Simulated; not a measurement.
Crystal: Tl.

```xyz
2
Lattice="3.4560 0.0000 0.0000 -1.7280 2.9930 0.0000 0.0000 0.0000 5.5250" Properties=species:S:1:pos:R:3 pbc="T T T"
Tl    1.7280    0.9977    4.1438
Tl    0.0000    1.9953    1.3813
```

Base run:

* Program: an electronic-structure code
* Functional: LDA
* Potentials or basis: all-electron LAPW, scalar-relativistic
* Cutoff: 167 eV (chosen from the basis error)
* Basis error allowed: 0.001 eV/atom
* k mesh: 9 × 9 × 5
* Occupations: fermi-dirac, width 0.05 eV
* Spin: no spin polarisation

Its results: pressure -1.6 GPa.

Problem. After a change of settings the same cell gave: pressure 3.4 GPa. Which change was it?
A. functional from LDA to PBE
B. functional from LDA to PBEsol
C. functional from LDA to BLYP
D. functional from LDA to r2SCAN

Solution. A.

PBE binds less tightly than LDA, so the same cell stands under more pressure.

Cost: 7 timed runs behind this (inputs of 2 atoms) needed 12 to 21 s of wall time each (median 18 s), on one thread of Arm Neoverse V1. The hosts were shared with other jobs. The program was a development build.
